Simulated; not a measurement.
**Ta2N: the effect of functional**

The system is Ta2N.

```
Ta N
1.0
     3.17391    0.00000    0.00000
    -1.58696    2.74869    0.00000
     0.00000    0.00000    4.96535
Ta N
2 1
Direct
  0.33333 0.66667 0.25471
  0.66667 0.33333 0.74529
  0.00000 0.00000 0.00000
```

The cell comes from a database or a generator and needn't be the stable form of this composition.

The cell isn't the ideal one: volume scaled by 1.06.

Alike in all runs:

```yaml
Program: an electronic-structure code
Task: single point
Potentials_or_basis: all-electron LAPW, scalar-relativistic
Cutoff: 322 eV (chosen from the basis error)
Basis_error_allowed: 0.002 eV/atom
k_mesh: 10 × 10 × 6
Occupations: fermi-dirac, width 0.05 eV
Spin: no spin polarisation
```

Problem. One run gave: pressure -22.4 GPa; largest force 0.57 eV/Å. Which functional did it use?
A. LDA
B. r2SCAN
C. PBEsol

Solution. C.

```tsv
functional	pressure (GPa)	largest force (eV/Å)
LDA	-27.2	0.72
PBEsol	-22.4	0.57
r2SCAN	-19.3	0.19
```

Wall-clock times with 3 atoms in the input: PBEsol single point, 29 s; LDA single point, 31 s; r2SCAN single point, 34 s. They ran on 2 threads of Arm Neoverse V1. This isn't a like-for-like benchmark. The hosts were shared, so the times are rough. The program was a development build.
